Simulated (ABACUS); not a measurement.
Here is an ABACUS 3.10.1 calculation.

Contents of INPUT:

```
INPUT_PARAMETERS
suffix              TiOs
calculation         scf
basis_type          pw
pseudo_dir          ./
symmetry            1
dft_functional      pbe
ecutwfc             84
pseudo_rcut         10
nspin               1
nbands              18
ks_solver           dav
smearing_method     fd
smearing_sigma      0.00367493
scf_thr             1e-08
scf_nmax            100
mixing_type         broyden
mixing_beta         0.7
cal_force           1
cal_stress          1
out_chg             1
out_pot             2
out_elf             1
```

The input STRU:

```
ATOMIC_SPECIES
Os 190.2300 Os.upf
Ti 47.8670 Ti.upf

LATTICE_CONSTANT
1.8897261246

LATTICE_VECTORS
3.0800000000 0.0000000000 0.0000000000
0.0000000000 3.0800000000 0.0000000000
0.0000000000 0.0000000000 3.0800000000

ATOMIC_POSITIONS
Direct

Os
0.0
1
0.0137600000 0.0100430000 0.0033640000 1 1 1

Ti
0.0
1
0.4772870000 0.5134240000 0.4873120000 1 1 1
```

File KPT:

```
K_POINTS
0
Gamma
9 9 9 0 0 0
```

Potentials or basis: PseudoDojo NC SR 0.4.1 PBE standard, plane waves.

The run is started by

```console
$ OMP_NUM_THREADS=1 mpirun -np 4 abacus > log
```

Task: Predict the largest force.

Result: 0.906 eV/Å.

Task: Estimate the band gap on the k mesh.

Result: None (metal or under the smearing width).

Task: Estimate the pressure.

Result: 5.0 GPa.

Stress tensor (GPa, compression positive):
```
 4.57 -0.10  0.49
-0.10  5.29 -0.05
 0.49 -0.05  5.15
```

The run has no spin-orbit coupling, so splittings on Os are missing.

The PBE single point behind this (2 atoms in its input) took 98 s (wall time) on 4 MPI ranks of Intel Xeon Platinum 8488C (Sapphire Rapids). The host was shared with other jobs, which can slow a run.
